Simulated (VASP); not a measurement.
# CsI (Fm-3m) in VASP: notebook

One crystal, CsI, is run at these levels: PBEsol; tasks: single point.

Everything below comes from runs of VASP 6.6.1. Logs are shortened: lines on timing, memory, paths and dates and some standing lists are left out, and cuts for length are marked.

### 1 The structure

It takes space group Fm-3m (No. 225, cubic). Conventional cell: a = 7.810 Å, b = 7.810 Å, c = 7.810 Å, α = 90.00°, β = 90.00°, γ = 90.00°. Around Cs (site symmetry m-3m) lie 6 I at 3.91 Å. I (site symmetry m-3m) is surrounded by 6 Cs at 3.91 Å.

The cell comes from a database or a generator and needn't be the stable form of this composition.

### 2 Single point, PBEsol

INCAR

```
PREC     = Accurate       # precision mode
ENCUT    = 460            # plane-wave cutoff, eV
EDIFF    = 1E-6           # SCF threshold, eV
ISMEAR   = 0              # smearing method
SIGMA    = 0.05           # smearing width, eV
LREAL    = F              # projectors in reciprocal space
LASPH    = T              # aspherical terms in the spheres
NELM     = 100            # most SCF steps
ALGO     = Normal         # electronic algorithm
ISIF     = 2              # what is computed and relaxed
LWAVE    = F              # write WAVECAR
LCHARG   = F              # write CHGCAR
GGA      = PS             # functional
ADDGRID  = F
```

KPOINTS

```
regular mesh
0
Gamma
  2 2 2
```

POSCAR

```
CsI
1.0
    0.0000000000      3.9050812520      3.9050812520
    3.9050812520      0.0000000000      3.9050812520
    3.9050812520      3.9050812520      0.0000000000
Cs I
1 1
Direct
    0.0000000000      0.0000000000      0.0000000000
    0.5000000000      0.5000000000      0.5000000000
```

Potentials or basis: VASP PAW PBE potentials, release 64 (Cs_sv, I).

Command:

```bash
$ cat potpaw_PBE.64/Cs_sv/POTCAR potpaw_PBE.64/I/POTCAR > POTCAR
$ mpirun -np 1 vasp_std > vasp.out
```

OUTCAR:

```text
PREC = Accurate
   ENCUT = 460
   EDIFF = 1E-6
   ISMEAR = 0
   LREAL = F
   LASPH = T
   NELM = 100
   ISIF = 2
   GGA = PS

 Found      3 irreducible k-points:

 Following reciprocal coordinates:
            Coordinates               Weight
  0.000000  0.000000  0.000000      1.000000
  0.500000  0.000000  0.000000      4.000000
  0.500000  0.500000  0.000000      3.000000
   k-points           NKPTS =      3   k-points in BZ     NKDIM =      3   number of bands    NBANDS=     12
   number of dos      NEDOS =    301   number of ions     NIONS =      2
   total plane-waves  NPLWV =  64000
   dimension x,y,z NGX =    40 NGY =   40 NGZ =   40
   dimension x,y,z NGXF=    80 NGYF=   80 NGZF=   80
   ions per type =               1   1
   NGX,Y,Z   is equivalent  to a cutoff of  12.04, 12.04, 12.04 a.u.
   NGXF,Y,Z  is equivalent  to a cutoff of  24.08, 24.08, 24.08 a.u.
 SYSTEM =  unknown system
   PREC   = accura    normal or accurate (medium, high low for compatibility)
   ISTART =      0    job   : 0-new  1-cont  2-samecut
   ICHARG =      2    charge: 1-file 2-atom 10-const
   ISPIN  =      1    spin polarized calculation?
   LNONCOLLINEAR =      F non collinear calculations
   LSORBIT =      F    spin-orbit coupling
   LASPH  =      T    aspherical Exc in radial PAW
   ENCUT  =  460.0 eV  33.81 Ry    5.81 a.u.   9.66  9.66  9.66*2*pi/ulx,y,z
   NELM   =    100;   NELMIN=  2; NELMDL= -5     # of ELM steps
   EDIFF  = 0.1E-05   stopping-criterion for ELM
   LREAL  =      F    real-space projection
   EDIFFG = 0.1E-04   stopping-criterion for IOM
   NSW    =      0    number of steps for IOM
   IBRION =     -1    ionic relax: 0-MD 1-quasi-New 2-CG
   NFREE  =      0    steps in history (QN), initial steepest desc. (CG)
   ISIF   =      2    stress and relaxation
   ISYM   =      2    0-nonsym 1-usesym 2-fastsym
   POTIM  = 0.5000    time-step for ionic-motion
   TEBEG  =    0.0;   TEEND  =   0.0 temperature during run
   PSTRESS=    0.0 pullay stress
   NELECT =      16.0000    total number of electrons
   NUPDOWN=      -1.0000    fix difference up-down
   EMIN   =  10.00;   EMAX   =-10.00  energy-range for DOS
   EFERMI =   0.00;   METHOD = LEGACY
   ISMEAR =     0;   SIGMA  =   0.05  broadening in eV -4-tet -1-fermi 0-gaus
   EFERMI_NEDOS =   21; number of points for ismear=-14 and -15
   IALGO  =     38    algorithm
   IMIX   =      4    mixing-type and parameters
     AMIX     =   0.40;   BMIX     =  1.00
     AMIX_MAG =   1.60;   BMIX_MAG =  1.00
  volume/ion in A,a.u.               =      59.55       401.87
  Fermi-wavevector in a.u.,A,eV,Ry     =   0.838445  1.584432  9.564767  0.702991
  Thomas-Fermi vector in A             =   1.952501
   LORBIT       =      0    0 simple, 1 ext, 2 COOP (PROOUT), +10 PAW based schemes
   GGA     = PS    functional components
   LHFCALC =     F    Hartree Fock is set to
   AEXX    =    0.0000 exact exchange contribution
   IVDW    =     0    specifies the selected vdW correction
   LEPSILON=     F    determine dielectric tensor
   LRPA    =     F    only Hartree local field effects (RPA)
 non-spin polarized calculation
 Gauss-broadening in eV      SIGMA  =   0.05
  energy-cutoff  :      460.00
  volume of cell :      119.10
 maximum number of plane-waves:      2698
 NGX is ok and might be reduce to    40
   NGX = 19   NGY = 19   NGZ = 19

 number of electron      15.9999997 magnetization

 Free energy of the ion-electron system (eV)
  ---------------------------------------------------
  ext. energy  EPLUGINS =         0.00000000
  ---------------------------------------------------
  free energy    TOTEN  =        -5.70316316 eV

  energy without entropy =       -5.70316316  energy(sigma->0) =       -5.70316316

 E-fermi :  -0.5544     XC(G=0):  -6.8525

 val. band max:       -0.8064585764   @ k =   0.0000   0.0000   0.0000
 cond. band min:       2.9543837477   @ k =   0.0000   0.0000   0.0000
 fundamental gap:      3.7608423240
 Fermi energy:        -0.5544367409

 k-point     1 :       0.0000    0.0000    0.0000
  band No.  band energies     occupation
      1     -20.8098      2.00000
      2     -11.0115      2.00000
      3      -7.5875      2.00000
      4      -7.5875      2.00000
      5      -7.5875      2.00000
      6      -0.8065      2.00000
      7      -0.8065      2.00000
      8      -0.8065      2.00000
      9       2.9544      0.00000
     10       4.7758      0.00000
     11       4.7758      0.00000
     12       4.7758      0.00000

 k-point     2 :       0.5000    0.0000    0.0000
  band No.  band energies     occupation
      1     -20.8023      2.00000
      2     -11.0507      2.00000
      3      -7.5912      2.00000
      4      -7.5912      2.00000
      5      -7.5458      2.00000
      6      -1.6015      2.00000
      7      -1.1442      2.00000
      8      -1.1442      2.00000
      9       4.9400      0.00000
     10       5.4492      0.00000
     11       6.4717      0.00000
     12       6.4717      0.00000

 k-point     3 :       0.5000    0.5000    0.0000
  band No.  band energies     occupation
      1     -20.8003      2.00000
      2     -10.9805      2.00000
      3      -7.7484      2.00000
      4      -7.6522      2.00000
      5      -7.6522      2.00000
      6      -1.1116      2.00000
      7      -0.9076      2.00000
      8      -0.9076      2.00000
      9       3.5815      0.00000
     10       4.9395      0.00000
     11       6.0908      0.00000
     12       6.4438      0.00000

------------------------ aborting loop because EDIFF is reached ----------------------------------------

  FORCE on cell =-STRESS in cart. coord.  units (eV):
  Direction    XX          YY          ZZ          XY          YZ          ZX
  --------------------------------------------------------------------------------------
  -------------------------------------------------------------------------------------
  Total       -0.2533996     -0.2533996     -0.2533996      0.0000000      0.0000000     -0.0000000
  in kB       -3.4087596     -3.4087596     -3.4087596      0.0000000      0.0000000     -0.0000000
  external PRESSURE =      -3.4087596 kB  Pullay stress =       0.0000000 kB

 VOLUME and BASIS-vectors are now :
 -----------------------------------------------------------------------------
  energy-cutoff  :      460.00
  volume of cell :      119.10
      direct lattice vectors                 reciprocal lattice vectors
     0.000000000  3.905081252  3.905081252    -0.128038309  0.128038309  0.128038309
     3.905081252  0.000000000  3.905081252     0.128038309 -0.128038309  0.128038309
     3.905081252  3.905081252  0.000000000     0.128038309  0.128038309 -0.128038309

 POSITION                                       TOTAL-FORCE (eV/Angst)
 -----------------------------------------------------------------------------------
      0.00000      0.00000      0.00000         0.000000      0.000000      0.000000
      3.90508      3.90508      3.90508        -0.000000      0.000000     -0.000000
 -----------------------------------------------------------------------------------
    total drift:                                0.000000     -0.000000     -0.000000

  FREE ENERGIE OF THE ION-ELECTRON SYSTEM (eV)
  ---------------------------------------------------
  free  energy   TOTEN  =        -5.7031631590 eV

  energy  without entropy=       -5.7031631590  energy(sigma->0) =       -5.70316316
```

Wall time 4.7 s (1 thread of Intel Xeon 6975P-C (Granite Rapids), shared host); peak memory 0.22 GiB.

These settings aren't checked as converged: the numbers below hold their error.

Results:

```
Free energy            : -5.7032 eV
Pressure               : -0.3 GPa
Band gap on the k mesh : 3.76 eV, direct
```

Caveat: the k mesh is coarse (spacing up to 0.70 Å⁻¹), so the values aren't converged; the PAW data sets were made with another functional, which shifts forces and pressure a little; spin-orbit coupling is left out, which moves the levels of the heavy elements.

### 3 Single point, PBEsol

INCAR is that of step 2.

KPOINTS is that of step 2.

POSCAR

```
CsI
1.0
    0.0000000000      3.9050812520      3.9050812520
    3.9050812520      0.0000000000      3.9050812520
    3.9050812520      3.9050812520      0.0000000000
Cs I
1 1
Direct
    0.0068730000      0.0052240000      0.0037130000
    0.4739350000      0.5114000000      0.5078310000
```

Potentials or basis: VASP PAW PBE potentials, release 64 (Cs_sv, I).

Command:

```bash
$ cat potpaw_PBE.64/Cs_sv/POTCAR potpaw_PBE.64/I/POTCAR > POTCAR
$ mpirun -np 1 vasp_std > vasp.out
```

It took 6.2 s on 1 thread of Intel Xeon 6975P-C (Granite Rapids), shared host; peak memory 0.23 GiB.

These settings aren't checked as converged: the numbers below hold their error.

What came out:

| Quantity | Value |
| --- | --- |
| Free energy | -5.6966 eV |
| Pressure | -0.3 GPa |
| Largest force | 0.084 eV/Å |
| Band gap on the k mesh | 3.77 eV, direct |

Caveat: the k mesh is coarse (spacing up to 0.70 Å⁻¹), so the values aren't converged; the PAW data sets were made with another functional, which shifts forces and pressure a little; spin-orbit coupling is left out, which moves the levels of the heavy elements.

### 4 Single point, PBEsol

Edit INCAR of step 3 so:

```diff
@@ -1,3 +1,3 @@
 PREC     = Accurate       # precision mode
-ENCUT    = 460            # plane-wave cutoff, eV
+ENCUT    = 220            # plane-wave cutoff, eV
 EDIFF    = 1E-6           # SCF threshold, eV
```

KPOINTS

```
regular mesh
0
Gamma
  3 3 3
```

POSCAR

```
CsI
1.0
    0.0000000000      3.9050812520      3.9050812520
    3.9050812520      0.0000000000      3.9050812520
    3.9050812520      3.9050812520      0.0000000000
Cs I
1 1
Direct
    0.0000000000      0.0000000000      0.0000000000
    0.5000000000      0.5000000000      0.5000000000
```

Command:

```bash
$ cat potpaw_PBE.64/Cs_sv/POTCAR potpaw_PBE.64/I/POTCAR > POTCAR
$ mpirun -np 1 vasp_std > vasp.out
```

Run time: 2.5 s. Hardware: 1 thread of Intel Xeon 6975P-C (Granite Rapids), shared host; peak memory 0.14 GiB.

These settings aren't checked as converged: the numbers below hold their error.

Results:

| Item | Value |
| --- | --- |
| Free energy | -5.7518 eV |
| Band gap on the k mesh | 3.78 eV, direct |

Caveat: the k mesh is coarse (spacing up to 0.46 Å⁻¹), so the values aren't converged; the cutoff is under 1.25 times the usual one of these potentials, so pressure, stress and relaxed cells hold a basis-set (Pulay) error; the PAW data sets were made with another functional, which shifts forces and pressure a little; spin-orbit coupling is left out, which moves the levels of the heavy elements.

### 5 The reference run

An earlier run on the cell as given: functional PBE; potentials or basis VASP PAW PBE potentials, release 64 (Cs_sv, I); cutoff 520 eV; k mesh 6 × 6 × 6; occupations fermi-dirac, width 0.05 eV; no spin polarisation.

* Pressure: 0.2 GPa
* Band gap on the k mesh: 3.90 eV, direct
